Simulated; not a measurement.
**Run times of several calculations on SiC with Sn replacing C**

SiC with Sn replacing C, neutral cell. Cell: 48 atoms, space group P3m1, a = 6.190 Å, b = 6.190 Å, c = 15.170 Å, α = 90.00°, β = 90.00°, γ = 120.00°.

All runs are DFT with the program on 1 thread of Arm Neoverse V1 (aarch64; 8 cores open to the job, memory cap 3.0 GiB, no GPU), a shared host.

Task: Rank the runs by wall time, shortest first.
A. single point, PBE, 420 eV, 4×4×2 k-points, smearing 0.01 eV
B. relaxation of the ions, PBE, 420 eV, 4×4×2 k-points, smearing 0.01 eV
C. single point at relaxed positions, r2SCAN, 500 eV, 4×4×2 k-points, smearing 0.01 eV

Result: A (1.8 min, 1.1 GiB), C (3.1 min, 1.9 GiB), B (15 min, 1.2 GiB).
